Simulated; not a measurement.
FeS: a prediction, then the measurements

Level of theory: DFT PBE+D3(BJ), scalar-relativistic, plane waves, PAW.

Settings: cutoff 420 eV, Γ-centred mesh 12×12×10 on the computed 4-atom cell, Gaussian smearing of 0.10 eV; no spin polarisation.

Relaxed structure, symmetry kept:

```xyz
4
Lattice="3.5658 0.0000 0.0000 0.0000 3.5658 0.0000 0.0000 0.0000 4.8653" Properties=species:S:1:pos:R:3 pbc="T T T"
Fe    0.0000    0.0000    0.0000
Fe    1.7829    1.7829    0.0000
S     0.0000    1.7829    1.2121
S     1.7829    0.0000    3.6532
```

```json
{"Space group": "P4/nmm (No. 129)", "Volume per atom": "104.4 bohr³", "Kohn–Sham band gap": "none (metal)", "Density of states at the Fermi level": "1.76 states/eV per cell", "Löwdin character within 0.5 eV of the Fermi level": "Fe 3d 82 %, S 3p 13 %", "Bader charges (e)": "Fe (2 in the cell) 0.57, S (2 in the cell) -0.57"}
```

A ferromagnetic start lost its moments in a first run, so spin was left out; other magnetic orders weren't tried.

**The experiment to reproduce.**

From “Mackinawite formation from elemental iron and sulfur”, 2021, pmc:9041996, for a powder of FeS: lattice constant a 3.6735 ± 0.0004 Å; lattice constant c 5.0328 ± 0.0007 Å.

Measured lattice constant a of FeS: 3.6735 Å (powder; quoted in the paper above). This calculation gives 3.566 Å (-2.9 %). 2 values of this kind are on record (3.6735 to 3.674 Å); this one was drawn at random, those with a stated uncertainty first. Against the measured lattice constant c of FeS, 5.0328 Å (powder; quoted in the paper above), the calculated 4.865 Å is off by -3.3 %. 2 values of this kind are on record (5.0328 to 5.033 Å); this one was drawn at random, those with a stated uncertainty first. The calculation is for 0 K without zero-point motion.

This form isn't the usual stable structure of the compound.

Cost: a run of the PBE+D3(BJ) single point behind this (4 atoms in its input) took 61 s on one thread of Intel Xeon Platinum 8559C (Emerald Rapids). Command: `dft run input.yaml --threads 1 --pin off --max-ram 2560MiB --backend cpu --events-out ev --progress --plain --runs-dir out`. The host was shared, and the program was a development build.
